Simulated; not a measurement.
Zn2PHO5: Zn-67 NMR of the central transition

Cell: an entry of the Crystallography Open Database (COD; perhaps a calculated or model structure), ions relaxed with PBE at fixed cell.

Space group P2_12_12 (No. 18); a = 8.0990, b = 8.3250, c = 5.9660 Å.

| site | Wyckoff | site symmetry | x | y | z |
| --- | --- | --- | --- | --- | --- |
| Zn1 | 2a | ..2 | 0.0000 | 0.0000 | 0.9972 |
| Zn3 | 2a | ..2 | 0.0000 | 0.0000 | 0.5022 |
| Zn5 | 4c | 1 | 0.3643 | 0.1365 | 0.2501 |
| H | 4c | 1 | 0.2722 | 0.4212 | 0.2506 |
| P | 4c | 1 | 0.2512 | 0.2581 | 0.7501 |
| O17 | 4c | 1 | 0.2326 | 0.1492 | 0.9601 |
| O21 | 4c | 1 | 0.3830 | 0.3757 | 0.2503 |
| O25 | 4c | 1 | 0.1142 | 0.3901 | 0.7498 |
| O29 | 4c | 1 | 0.4209 | 0.3476 | 0.7502 |
| O33 | 4c | 1 | 0.2329 | 0.1490 | 0.5403 |

One atom of each set is listed.

Method: Kohn–Sham DFT, PBE, plane waves and PAW, scalar-relativistic, 420 eV cutoff, Γ-centred 3×3×4 k-points, Fermi–Dirac smearing 0.02 eV.

Zn-67 has I = 5/2 and Q = 122.0 mb (Pyykkö 2018); at 7.05 T its Larmor frequency is ν₀ = 18.8 MHz. Only the quadrupole interaction is simulated: positions count from each site's isotropic chemical shift, and shift anisotropy, dipolar and J coupling are left out.

(1) What does the Zn-67 spectrum (static powder) show for each site?

## Answers

(1) 

```tsv
site	first shell	C_Q (MHz)	η	P_Q (MHz)	δ_QIS (ppm)	breadth (kHz)
Zn1	6 O at 2.04–2.27 Å	20.4	0.09	20.4	-7053	746
Zn3	6 O at 2.04–2.27 Å	20.6	0.09	20.6	-7177	759
Zn5	5 O at 2.00–2.06 Å	-13.3	0.20	13.4	-3020	345
```

δ_QIS = −(ν_Q²/30ν₀²)[I(I+1) − 3/4](1 + η²/3) × 10⁶ ppm with ν_Q = 3|C_Q|/[2I(2I−1)]; it falls as 1/B₀² in ppm, and the breadth as 1/B₀ in kHz.

With ν_Q/ν₀ up to 0.16, terms beyond second order are no longer negligible.

The entry's hydrogen positions were far off; the other atoms hardly move on relaxation.

The relaxation (7 steps) took 4.2 min of wall time (4.2 min of CPU time) and 1.2 GiB at its peak, on 1 thread of Intel Xeon 6975P-C (Granite Rapids) (x86_64; 32 cores open to the job, memory cap 3.0 GiB, no GPU), a shared host with a load of 0.6 a core.
